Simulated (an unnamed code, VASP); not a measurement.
## Two plane-wave programs on ZrSi

```
Zr Si
1.0
     0.00000    2.69624    2.69624
     2.69624    0.00000    2.69624
     2.69624    2.69624    0.00000
Zr Si
1 1
Cartesian
  0.0000 0.0000 0.0000
  2.6962 2.6962 2.6962
```

Alike in both runs: functional PBE; k mesh 6 × 6 × 6; occupations gaussian, width 0.1 eV; no spin polarisation.

The unnamed code relaxed the structure, and its values are those at the end. VASP's run is a single point on that final structure, the one shown.

```csv
,VASP,unnamed code
version,VASP 6.6.1,unnamed code
potentials or method,"VASP PAW PBE potentials, release 64 (Zr_sv, Si)","scalar-relativistic, plane waves, PAW"
plane-wave cutoff (eV),520,420
valence electrons in the cell,16,16
```

The unnamed code gave:

| Quantity | Value |
| --- | --- |
| gap on the k mesh at the Fermi level (eV) | none |
| pressure (GPa) | 0.1 |

Question: Estimate VASP's values.

Answer: gap on the k mesh at the Fermi level (eV): none; pressure (GPa): 0.2.

A gap of «none» marks a metal or a gap that the smearing closes. With one functional, cell and mesh, what is left measures potentials, basis and numerics.

Cost of the runs:

|  | unnamed code | VASP |
| --- | --- | --- |
| wall time | 1.2 s | not given |
| run on | 1 thread | 1 core |
| processor | Intel Xeon 6975P-C (Granite Rapids) | Intel Xeon 6975P-C (Granite Rapids) |
| launch command | `dft run input.yaml --threads 1 --pin off --max-ram 2560MiB --backend cpu --events-out ev --progress --plain --runs-dir out` | `mpirun -np 1 vasp_std > vasp.out` |

Each time is that of a single run on a shared host, so it is rough. The unnamed code's time covers its whole relaxation, of 3 steps. The unnamed code was a development build.
